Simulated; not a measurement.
Crystal: Te2Mo.

```
Te Mo
1.0
     6.34645    0.00000    0.00000
     0.00000    3.49422    0.00000
    -0.54903    0.00000   14.85616
Te Mo
8 4
Direct
  0.06309 0.50000 0.40139
  0.93626 0.00000 0.59892
  0.56720 0.00000 0.36206
  0.43254 0.50000 0.63827
  0.09105 0.00000 0.13792
  0.90945 0.50000 0.86175
  0.58109 0.50000 0.09855
  0.41935 0.00000 0.90115
  0.31969 0.00000 0.50683
  0.67978 0.50000 0.49352
  0.18149 0.50000 0.00653
  0.81900 0.00000 0.99309
```

The cell is a database's computed one.

Below is the output of the program for this cell. Logs are shortened: lines on timing, memory, paths and dates and some standing lists are left out, and cuts for length are marked.

```text
Warning: RAYON_NUM_THREADS=4 ignored (pool sized by the plan → 4); use --threads N
Engine: dft, aarch64-unknown-linux-gnu
Pseudopotentials: kind: paw
Pseudopotential: Te, paw, valence charge 16, recommended cutoff 420 eV (normal), Te.paw
Pseudopotential: Mo, paw, valence charge 14, recommended cutoff 420 eV (normal), Mo.paw
Functional definition: BLYP
  parameter beta = 0.0042
  parameter a = 0.04918
  parameter b = 0.132
  parameter c = 0.2533
  parameter d = 0.349
  exchange = b88_x(beta = beta)
  correlation = lyp_c(a = a, b = b, c = c, d = d)
Crystal: 12 atoms, lattice volume = 329.448 Å³
Basis set: ecut = 420 eV, 6429 PW (Γ), exchange–correlation on 90×48×200 points (8 copies of the dense FFT grid, shifted against one another)
[... 353 lines left out ...]
  k-point 2: bands = ["-54.8167", "-54.8166", "-54.7798", "-54.7797", "-30.4316", "-30.4315", "-30.4253", "-30.4252", "-30.4226", "-30.4225", "-30.4218", "-30.4217", "-30.3965", "-30.3964", "-30.3909", "-30.3908", "-30.3729", "-30.3728", "-30.3632", "-30.3631", "-30.3540", "-30.3539", "-30.3522", "-30.3521", "-30.2552", "-30.2551", "-30.2534", "-30.2533", "-30.2494", "-30.2493", "-30.2476", "-30.2475", "-30.1992", "-30.1991", "-30.1922", "-30.1921", "-30.1497", "-30.1497", "-30.1444", "-30.1444", "-30.1355", "-30.1354", "-30.1326", "-30.1325", "-29.0012", "-29.0011", "-28.9954", "-28.9953", "-28.8941", "-28.8940", "-28.8580", "-28.8579", "-28.7298", "-28.7297", "-28.6379", "-28.6378", "-5.8106", "-5.8102", "-5.1140", "-5.1132", "-4.4666", "-4.4665", "-4.2205", "-4.2203", "1.5275", "1.5284", "2.0305", "2.0443", "2.2500", "2.2504", "2.7962", "2.8052", "3.5685", "3.5695", "3.5723", "3.5762", "3.9866", "3.9879", "4.0034", "4.0058", "4.7022", "4.7033", "4.9553", "4.9730", "5.1760", "5.1845", "5.4116", "5.4123", "5.8108", "5.8292", "5.9518", "5.9935", "6.2760", "6.2819", "7.3652", "7.3753", "8.0488", "8.0507", "8.0778", "8.0810", "8.1749", "8.1916", "8.1956", "8.1985", "8.8184", "8.8664", "9.2721", "9.2888", "10.4511", "11.0337", "11.3927"]
  k-point 15: bands = ["-54.7958", "-54.7958", "-54.7957", "-54.7957", "-30.4289", "-30.4289", "-30.4288", "-30.4288", "-30.4144", "-30.4144", "-30.4143", "-30.4143", "-30.3990", "-30.3989", "-30.3989", "-30.3988", "-30.3677", "-30.3677", "-30.3676", "-30.3676", "-30.3538", "-30.3537", "-30.3537", "-30.3536", "-30.2533", "-30.2533", "-30.2533", "-30.2532", "-30.2429", "-30.2429", "-30.2429", "-30.2428", "-30.1993", "-30.1993", "-30.1992", "-30.1992", "-30.1471", "-30.1471", "-30.1470", "-30.1470", "-30.1327", "-30.1327", "-30.1326", "-30.1326", "-29.0474", "-29.0474", "-29.0473", "-29.0473", "-28.8596", "-28.8596", "-28.8595", "-28.8595", "-28.6799", "-28.6799", "-28.6798", "-28.6798", "-4.4825", "-4.4825", "-4.4823", "-4.4823", "-4.1151", "-4.1151", "-4.1150", "-4.1150", "1.2737", "1.2737", "1.2740", "1.2740", "2.1615", "2.1615", "2.1617", "2.1617", "3.1834", "3.1834", "3.1865", "3.1865", "3.9121", "3.9121", "3.9135", "3.9135", "4.3472", "4.3472", "4.3491", "4.3492", "4.6955", "4.6955", "4.6961", "4.6961", "5.3776", "5.3777", "5.3788", "5.3788", "7.2170", "7.2170", "7.2180", "7.2180", "8.0176", "8.0176", "8.0188", "8.0189", "8.3332", "8.3332", "8.3506", "8.3507", "9.4224", "9.4224", "9.4376", "9.4376", "10.9564", "10.9566", "10.9967"]
--- Relaxed structure (18 steps of the walk, 17 accepted, 3 SCFs on fresh bases) ---
  F+E_penalty+E_count = -75856.56608119 eV   max|allowed force component| = 2.988e-3 eV/Å   (the final SCF, on the basis selected at the relaxed cell)
  cell:  # Å, volume = 485.6090 Å³
    - [6.498442613261616, -1.425837507721319e-17, 0.06421401268464622]
    - [-7.850347712840379e-18, 3.5924790735686143, -3.105479718764284e-16]
    - [-0.411858083414984, -1.3191057719760272e-15, 20.79688287793351]
  atoms:
    - { symbol: Te, position: [0.07078501468987232, 0.5, 0.4279620634387526] }
    - { symbol: Te, position: [0.9288163201814154, 2.5498495036053182e-17, 0.5719140214414021] }
    - { symbol: Te, position: [0.5787354730644898, -3.617955872642066e-17, 0.400386401594869] }
    - { symbol: Te, position: [0.42086591874610896, 0.5, 0.5994884479658663] }
    - { symbol: Te, position: [0.08543059560648916, 3.616783015008813e-17, 0.09961158202734151] }
    - { symbol: Te, position: [0.9149676807948639, 0.5, 0.9005131338553618] }
    - { symbol: Te, position: [0.5757495634205962, 0.5, 0.0720369135561806] }
    - { symbol: Te, position: [0.42464773138488143, -2.5425530639472558e-17, 0.9280862602269001] }
    - { symbol: Mo, position: [0.31926913747191255, 2.15779786264325e-18, 0.5045411491144725] }
    - { symbol: Mo, position: [0.6803328882102554, 0.5, 0.49533384145548676] }
    - { symbol: Mo, position: [0.18102769807771352, 0.5, 0.004667563839252224] }
    - { symbol: Mo, position: [0.819370968351401, -2.2354185879278855e-18, 0.9954576114841147] }
```

Problem. Write the input and the command behind it.

Solution. Relaxation of cell and atoms with BLYP, no spin polarisation. The files as run (others can give the same):

input.yaml
```yaml
crystal:
  lattice:
    - [6.3464495577, 0.0, 0.0]
    - [0.0, 3.49421554, 0.0]
    - [-0.5490254083, 0.0, 14.8561586148]
  atoms:
    - { symbol: Te, position: [0.06308657, 0.5, 0.40139181] }
    - { symbol: Te, position: [0.93626097, 0.0, 0.59892358] }
    - { symbol: Te, position: [0.56720469, 0.0, 0.36206281] }
    - { symbol: Te, position: [0.43253951, 0.5, 0.63827401] }
    - { symbol: Te, position: [0.09104745, 0.0, 0.13792275] }
    - { symbol: Te, position: [0.90945389, 0.5, 0.86175202] }
    - { symbol: Te, position: [0.58109276, 0.5, 0.09854983] }
    - { symbol: Te, position: [0.41934698, 0.0, 0.90115399] }
    - { symbol: Mo, position: [0.31968622, 0.0, 0.50682682] }
    - { symbol: Mo, position: [0.6797845, 0.5, 0.49352002] }
    - { symbol: Mo, position: [0.1814915, 0.5, 0.00653163] }
    - { symbol: Mo, position: [0.81900395, 0.0, 0.99308972] }
hamiltonian:
  xc: blyp
  pseudopotentials: { kind: paw }
kpoints:
  mp_grid: { grid: [3, 6, 2] }
scf:
  occupations: { method: fermi_dirac, width: 0.05 }
output:
  forces: true
  stress: true
  eigenvalues: true
relax:
  f_tol: 0.01
  max_steps: 40
  cell: { stress_tol: 0.05 }
```

Potentials or basis: built-in PAW.
Launch:
```sh
$ dft run input.yaml --threads 4 --pin off --max-ram 11264MiB --backend cpu --events-out ev --progress --plain --runs-dir out
```

Caveat: the volume moved by over 15 %; the plane-wave basis is chosen anew once the cell has moved, so the energies of steps on either side of that aren't comparable; the PAW data sets come from PBE, with cores solved anew for the run's functional, which leaves a small shift of forces and pressure.

Time and hardware: a run of the BLYP cell relaxation behind this (12 atoms in its input) took 8.1 min of wall time on 4 threads of AMD EPYC 7R43 (Zen 3), with a peak memory of 1.8 GiB. The host was shared, and the program was a development build.
